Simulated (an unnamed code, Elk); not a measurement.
**Density of states of ScCu**

```cif
data_structure
_symmetry_space_group_name_H-M 'Pm-3m'
_symmetry_Int_Tables_number 221
_cell_length_a 3.2409
_cell_length_b 3.2409
_cell_length_c 3.2409
_cell_angle_alpha 90.000
_cell_angle_beta 90.000
_cell_angle_gamma 90.000
_cell_volume 34.04
loop_
_atom_site_label
_atom_site_type_symbol
_atom_site_symmetry_multiplicity
_atom_site_Wyckoff_symbol
_atom_site_fract_x
_atom_site_fract_y
_atom_site_fract_z
_atom_site_occupancy
Sc1 Sc 1 b 0.50000 0.50000 0.50000 1
Cu1 Cu 1 a 0.00000 0.00000 0.00000 1
```

The runs use the primitive cell with vectors (3.241, 0.000, 0.000), (0.000, 3.241, 0.000), (0.000, 0.000, 3.241) Å, to which the k mesh refers.

Structure from Materials Project entry mp-1169 (possibly hypothetical), not relaxed further.

The calculation used Elk 11.2.3 with local patches, DFT, PBE, all-electron APW+lo, Dirac cores, scalar-relativistic bands.

Numerical set-up: a Γ-centred 10×10×10 k mesh, Fermi–Dirac smearing of 0.0544 eV, R·Kmax = 8 on the mean sphere radius, lmax = 10, no spin polarisation; the unnamed code's LAPW agrees with Elk's plain run of this crystal in finding no gap (where the two part, Elk's levels and gaps are left out).

States per eV and cell, averaged over 0.6 eV, from -5.5 to 3.5 eV, with energies (bin centres) from the Fermi level; empty bins are left out. The partial columns, the largest 3 alone, are parts inside the muffin-tin spheres by angular momentum, or the part between the spheres (interstitial), summed over atoms of an element.

```json
{"E (eV)": "-5.3", "total": "0.36", "Cu d": "0.02", "Sc d": "0.01", "interstitial": "0.18"}
{"E (eV)": "-4.8", "total": "0.64", "Cu d": "0.09", "Sc d": "0.02", "interstitial": "0.29"}
{"E (eV)": "-4.2", "total": "1.53", "Cu d": "0.62", "Sc d": "0.10", "interstitial": "0.47"}
{"E (eV)": "-3.6", "total": "6.64", "Cu d": "5.36", "Sc d": "0.22", "interstitial": "0.81"}
{"E (eV)": "-3.0", "total": "8.93", "Cu d": "7.93", "Sc d": "0.18", "interstitial": "0.63"}
{"E (eV)": "-2.4", "total": "1.62", "Cu d": "1.07", "Sc d": "0.08", "interstitial": "0.26"}
{"E (eV)": "-1.9", "total": "0.83", "Cu d": "0.35", "Sc d": "0.10", "interstitial": "0.20"}
{"E (eV)": "-1.3", "total": "0.78", "Cu d": "0.13", "Sc d": "0.16", "interstitial": "0.30"}
{"E (eV)": "-0.7", "total": "1.50", "Cu d": "0.19", "Sc d": "0.40", "interstitial": "0.58"}
{"E (eV)": "-0.1", "total": "1.41", "Cu d": "0.18", "Sc d": "0.45", "interstitial": "0.51"}
{"E (eV)": "0.5", "total": "2.68", "Cu d": "0.28", "Sc d": "1.33", "interstitial": "0.82"}
{"E (eV)": "1.0", "total": "1.29", "Cu d": "0.08", "Sc d": "0.79", "interstitial": "0.33"}
{"E (eV)": "1.6", "total": "2.28", "Cu d": "0.10", "Sc d": "1.53", "interstitial": "0.51"}
{"E (eV)": "2.2", "total": "2.46", "Cu d": "0.12", "Sc d": "1.72", "interstitial": "0.46"}
{"E (eV)": "2.8", "total": "3.25", "Cu d": "0.20", "Sc d": "2.46", "interstitial": "0.49"}
{"E (eV)": "3.3", "total": "1.04", "Cu d": "0.06", "Sc d": "0.74", "interstitial": "0.18"}
```

Q: Which of the resolved shells contributes most within 0.3 eV of the Fermi level?

A: Sc d, with 39 % of all states there; Cu d follows with 12 %.

Q: Where is the centre of the filled Cu d states between -15 eV and the top of the filled states?

A: -3.14 eV from the Fermi level.

Wall-clock with 2 atoms in the input: unnamed code, 16 s, on one thread (processor not recorded). Time covers all that its run computed. The unnamed code was a development build.
